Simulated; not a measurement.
TiSe:

```
Se Ti
1.0
     3.55900    0.00000    0.00000
    -1.77950    3.08218    0.00000
     0.00000    0.00000    6.22000
Se Ti
2 2
Direct
  0.66667 0.33333 0.75000
  0.33333 0.66667 0.25000
  0.00000 0.00000 0.50000
  0.00000 0.00000 0.00000
```

```yaml
Program: an electronic-structure code
Task: relaxation of cell and atoms
Functional: RPBE
Dispersion: D4
Potentials_or_basis: built-in PAW
Cutoff: "420 eV (not typed: the program's choice for these potentials)"
k_mesh: 9 × 9 × 5
Occupations: fermi-dirac, width 0.05 eV
Spin: no spin polarisation
```

At the start: volume 17.06 Å³/atom.

Task: How do energy, volume and symmetry change on relaxing?

Result: It ends after 9 steps and the volume is 16.63 Å³/atom (-2.5 %); space group P6_3/mmc (No. 194, to 0.05 Å).

Step by step:
| step | energy change (eV) | largest force (eV/Å) | volume (Å³) |
| --- | --- | --- | --- |
| 1 | 0.0000 | 0.0000 | 68.23 |
| 2 | -0.1899 | 0.0000 | 67.87 |
| 3 | -0.2554 | 0.0000 | 65.93 |
| 4 | -0.2611 | 0.0000 | 66.61 |
| 5 | -0.2614 | 0.0000 | 66.54 |
| 6 | -0.2614 | 0.0000 | 66.51 |
| 7 | -0.2616 | 0.0000 | 66.51 |
| 8 | -0.2616 | 0.0000 | 66.52 |
| 9 | -0.2616 | 0.0000 | 66.52 |

Final structure:
```
CELL_PARAMETERS angstrom
3.36706 0.00000 0.00000
-1.68353 2.91596 0.00000
0.00000 0.00000 6.77535
ATOMIC_POSITIONS crystal
Se 0.66667 0.33333 0.75000
Se 0.33333 0.66667 0.25000
Ti 0.00000 0.00000 0.50000
Ti 0.00000 0.00000 0.00000
```

Caveat: the plane-wave basis is chosen anew once the cell has moved, so the energies of steps on either side of that aren't comparable; pairwise dispersion overbinds metals, which lowers pressure and volume; the PAW data sets come from PBE, with cores solved anew for the run's functional, which leaves a small shift of forces and pressure.

Time and hardware: a run of the RPBE+D4 cell relaxation behind this (4 atoms in its input) took 35 s (wall time) on one thread of Intel Xeon at 2.3 GHz, with a peak memory of 0.42 GiB. Launch command: `dft run input.yaml --threads 1 --pin off --max-ram 3584MiB --backend cpu --events-out ev --progress --plain --runs-dir out`. The host was shared, so the time is rough. The program was a development build.
